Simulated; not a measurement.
## Trial inputs on KF

The reference input for the program (plane-wave DFT with PAW):

```yaml
crystal:
  lattice:
    - [3.258955, 0.0, 0.0]
    - [0.0, 3.258955, 0.0]
    - [0.0, 0.0, 3.258955]
  atoms:
    - { symbol: K, position: [0.0, 0.0, 0.0] }
    - { symbol: F, position: [0.5, 0.5, 0.5] }
basis:
  ecutwfc: 420
kpoints:
  mp_grid: { grid: [8, 8, 8] }
hamiltonian:
  xc: pbe
scf:
  occupations: { method: gaussian, width: 0.1 }
output:
  forces: true
  stress: true
  eigenvalues: true
```

Command:

```bash
dft run input.yaml --threads 1 --pin off --max-ram 1331MiB --backend cpu --events-out ev --progress --plain --runs-dir out
```

The run converges in 6 SCF iterations on 35 irreducible k-points: pressure 0.00 GPa, gap on the sampled k-points 6.27 eV.

These settings were drawn at random to show what each does; none of the numbers is a converged property of the crystal. Each trial's input is given as a difference from the reference's; energies are extrapolated to zero smearing where there is one, and pressure is positive in compression. Charged cells sit in a uniform background, and their pressures hang on that convention.

Trial 1:

```diff
 crystal:
   atoms:
-    - { symbol: K, position: [0.0, 0.0, 0.0] }
-    - { symbol: F, position: [0.5, 0.5, 0.5] }
+    - { symbol: K, position: [-0.0590159578, -0.131890814, 0.0624056497] }
+    - { symbol: F, position: [0.4675636543, 0.6075275715, 0.4782841568] }
+total_charge: -0.1
 kpoints:
-  mp_grid: { grid: [8, 8, 8] }
+  mp_grid: { kspacing: 0.72 }
 scf:
-  occupations: { method: gaussian, width: 0.1 }
+  occupations: { method: tetrahedron_uncorrected }
+  n_extra_bands: 0
+  max_iter: 55
```

The program refuses the input:

```text
Error: inconsistent input (scf.n_extra_bands, scf.occupations.method): n_bands = 9 leaves no empty band above the 9 bands per channel that the deck's 16.1 electrons occupy, and the occupations search for the Fermi level (a smearing at a finite width, or tetrahedra): a level found among occupied bands alone can fill a metal as an insulator …
```

Next try, with these keys changed back:

```diff
 scf:
-  n_extra_bands: 0
```

The run converges in 6 SCF iterations on 14 irreducible k-points: pressure 9.30 GPa (with the neutralising background of the charged cell), largest force 1.534 eV/Å, no gap. It warns that the printed bands weren't solved further after the SCF.

Trial 2:

```diff
 crystal:
+  symmetry: { tolerance: 0.001 }
 kpoints:
-  mp_grid: { grid: [8, 8, 8] }
+  mp_grid: { kspacing: 0.47 }
 scf:
+  lower_state_search: true
+  max_iter: 91
```

The program refuses the input:

```text
Error: YAML parse error: error: line 18 column 3: unknown variant `true`, expected one of off, light, standard, full
```

Next try, with these keys changed back:

```diff
 scf:
-  lower_state_search: true
```

The run converges in 6 SCF iterations on 10 irreducible k-points: energy 0.03 meV per atom below the reference, pressure -0.01 GPa, gap on the sampled k-points 6.30 eV.

Trial 3:

```diff
+total_charge: -0.1
 scf:
+  max_iter: 30
+  convergence: { dr2_threshold: "1e-7 eV" }
```

The run converges in 6 SCF iterations on 35 irreducible k-points: pressure 0.50 GPa (with the neutralising background of the charged cell), no gap. It warns that the SCF threshold is loose for the stress.

Trial 4:

```diff
 crystal:
   atoms:
-    - { symbol: F, position: [0.5, 0.5, 0.5] }
+    - { symbol: F, position: [0.5, 0.5, 0.5], spin: 0.5 }
 kpoints:
-  mp_grid: { grid: [8, 8, 8] }
+  mp_grid: { grid: [2.5, 2, 2] }
 scf:
+  lower_state_search: "off"
+  max_iter: 57
 output:
+  populations: true
+magnetization:
+  spin_polarized: true
```

The program refuses the input:

```text
Error: YAML parse error: error: line 12 column 21: invalid u32
```

Next try, with these keys changed back:

```diff
 kpoints:
-  mp_grid: { grid: [2.5, 2, 2] }
+  mp_grid: { grid: [8, 8, 8] }
```

The run converges in 13 SCF iterations on 35 irreducible k-points: the reference's energy to 0.01 meV per atom, pressure 0.00 GPa, gap on the sampled k-points 6.27 eV, cell moment 0.00 μB. It warns that the starting moments were lost.

Trial 5:

```diff
 basis:
+  xc_grid: 1
```

The run converges in 6 SCF iterations on 35 irreducible k-points: energy 0.06 meV per atom below the reference, pressure 0.00 GPa, gap on the sampled k-points 6.27 eV.

Trial 6:

```diff
+total_charge: 0.1
 hamiltonian:
-  xc: pbe
+  xc: lda
 scf:
+  max_iter: 80
+  convergence: { dr2_threshold: "1e-10 eV" }
```

The run converges in 8 SCF iterations on 35 irreducible k-points: pressure -2.78 GPa (with the neutralising background of the charged cell), no gap.

Trial 7:

```diff
+total_charge: 0.5
-basis:
-  ecutwfc: 420
+basis: {}
 scf:
+  n_extra_bands: 3
```

The run converges in 7 SCF iterations on 35 irreducible k-points: pressure 14.65 GPa (with the neutralising background of the charged cell), no gap.

Trial 8:

```diff
 hamiltonian:
+  dispersion: rvv10
 scf:
+  max_iter: 30
+  convergence: { dr2_threshold: "1e-6 eV" }
```

The program refuses the input:

```text
Error: inconsistent input (hamiltonian.dispersion, hamiltonian.xc): `dispersion: rvv10` has no transferable b for PBE exchange — Sabatini et al. (2013) fitted b=6.3 to rPW86, and the PBE refits of Peng & Perdew (2017) are task-dependent (b=6.6 S22 / b=10.0 layered). Use `xc: {exchange: rpw86 …
```

Next try, with these keys changed back:

```diff
 hamiltonian:
-  dispersion: rvv10
```

The run converges in 6 SCF iterations on 35 irreducible k-points: the reference's energy to 0.01 meV per atom, pressure 0.00 GPa, gap on the sampled k-points 6.27 eV. It warns that the SCF threshold is loose for the forces; that the SCF threshold is loose for the stress.

Trial 9:

```diff
+total_charge: 0.5
 basis:
+  ecutrho_ratio: 5
 kpoints:
-  mp_grid: { grid: [8, 8, 8] }
+  mp_grid: { grid: [2, 2, 2] }
 scf:
-  occupations: { method: gaussian, width: 0.1 }
+  occupations: { method: tetrahedron }
 output:
+  optics: { e_range: [0, 10], sigma: 0.2 }
```

The run converges in 8 SCF iterations on 4 irreducible k-points: pressure 14.34 GPa (with the neutralising background of the charged cell), no gap. It warns that the printed bands weren't solved further after the SCF; that optics were asked on partly filled bands; that forces and stress under tetrahedra may miss the energy's slope.

Trial 10:

```diff
 crystal:
   lattice:
-    - [3.258955, 0.0, 0.0]
-    - [0.0, 3.258955, 0.0]
-    - [0.0, 0.0, 3.258955]
+    - [3.258955, 0.0, 0.0]
+    - [0.0, 3.258955, 0.0]
+    - [3.258955, 3.258955, 0.0]
 hamiltonian:
+  hubbard: { sites: [{ species: F, l: p, u_eff: 1.3 }] }
 scf:
+  mixing: { algorithm: simple }
+  initial_density: { chi_scale: 0, normalization: atom }
+  max_iter: 94
```

The program refuses the input:

```text
Error: YAML parse error: error: line 18 column 24: unknown variant `simple`, expected one of auto, anderson, broyden, msr1
```

Next try, with these keys changed back:

```diff
 scf:
-  mixing: { algorithm: simple }
-  initial_density: { chi_scale: 0, normalization: atom }
```

The program refuses the input:

```text
Error: invalid value for `crystal.lattice`: the lattice is degenerate (Ω = 0 Å³): its volume is under 1e-10 Å³
```

Next try, with these keys changed back:

```diff
 crystal:
   lattice:
-    - [3.258955, 0.0, 0.0]
-    - [0.0, 3.258955, 0.0]
-    - [3.258955, 3.258955, 0.0]
+    - [3.258955, 0.0, 0.0]
+    - [0.0, 3.258955, 0.0]
+    - [0.0, 0.0, 3.258955]
```

The run converges in 9 SCF iterations on 35 irreducible k-points: pressure -0.15 GPa, gap on the sampled k-points 6.78 eV. Under a U the state reached may not be the lowest.